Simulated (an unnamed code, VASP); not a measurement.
This is a calculation of ZrH2 for VASP 6.6.1.

INCAR

```
PREC     = Accurate       # precision mode
ENCUT    = 520            # plane-wave cutoff, eV
EDIFF    = 1E-7           # SCF threshold, eV
ISMEAR   = -1             # smearing method
SIGMA    = 0.05           # smearing width, eV
LREAL    = F              # projectors in reciprocal space
LASPH    = T              # aspherical terms in the spheres
NELM     = 60             # most SCF steps
ALGO     = Normal         # electronic algorithm
ISIF     = 2              # what is computed and relaxed
LWAVE    = F              # write WAVECAR
LCHARG   = F              # write CHGCAR
GGA      = PE             # functional
NBANDS   = 14             # bands
```

Contents of KPOINTS:

```
regular mesh
0
Gamma
  10 10 10
```

The input POSCAR:

```
ZrH2
1.0
    0.0000000000      2.4564767021      2.4564767021
    2.4564767021      0.0000000000      2.4564767021
    2.4564767021      2.4564767021      0.0000000000
Zr H
1 2
Direct
    0.0000000000      0.0000000000      0.0000000000
    0.2500000000      0.2500000000      0.2500000000
    0.7500000000      0.7500000000      0.7500000000
```

Potentials or basis: VASP PAW PBE potentials, release 64 (Zr_sv, H).

Command:

```sh
$ cat potpaw_PBE.64/Zr_sv/POTCAR potpaw_PBE.64/H/POTCAR > POTCAR
$ mpirun -np 1 vasp_std > vasp.out
```

Set up the same calculation for the unnamed code. Potentials there: unnamed-code PAW.

As run (the cutoff follows the program's own potentials):

File input.yaml:

```yaml
crystal:
  lattice:
    - [0.0, 2.4564767021, 2.4564767021]
    - [2.4564767021, 0.0, 2.4564767021]
    - [2.4564767021, 2.4564767021, 0.0]
  atoms:
    - { symbol: Zr, position: [0.0, 0.0, 0.0] }
    - { symbol: H, position: [0.25, 0.25, 0.25] }
    - { symbol: H, position: [0.75, 0.75, 0.75] }
hamiltonian:
  xc: pbe
  pseudopotentials: { kind: paw }
kpoints:
  mp_grid: { grid: [10, 10, 10] }
scf:
  occupations: { method: fermi_dirac, width: 0.05 }
output:
  forces: true
  stress: true
  eigenvalues: true
```

Potentials or basis: unnamed-code PAW.

Run with:

```console
$ dft run input.yaml --threads 2 --pin off --max-ram 5120MiB --backend cpu --events-out ev --progress --plain --runs-dir out
```

Both were run:

|  | VASP | unnamed code | unnamed code less VASP |
| --- | --- | --- | --- |
| gap on the k mesh at the Fermi level (eV) | none | none | - |
| pressure (GPa) | -7.6 | -7.6 | +0.02 |

A gap of «none» marks a metal or a gap that the smearing closes.

Cost of the runs:

- unnamed code: 0.65 s of wall time on 2 threads of an Arm Neoverse V1, started by `dft run input.yaml --threads 2 --pin off --max-ram 5120MiB --backend cpu --events-out ev --progress --plain --runs-dir out`.

Each time is that of a single run on a host shared with other jobs, which can slow it. A time includes anything else that the run computed. The unnamed code was a development build. These times show the scale of the cost.
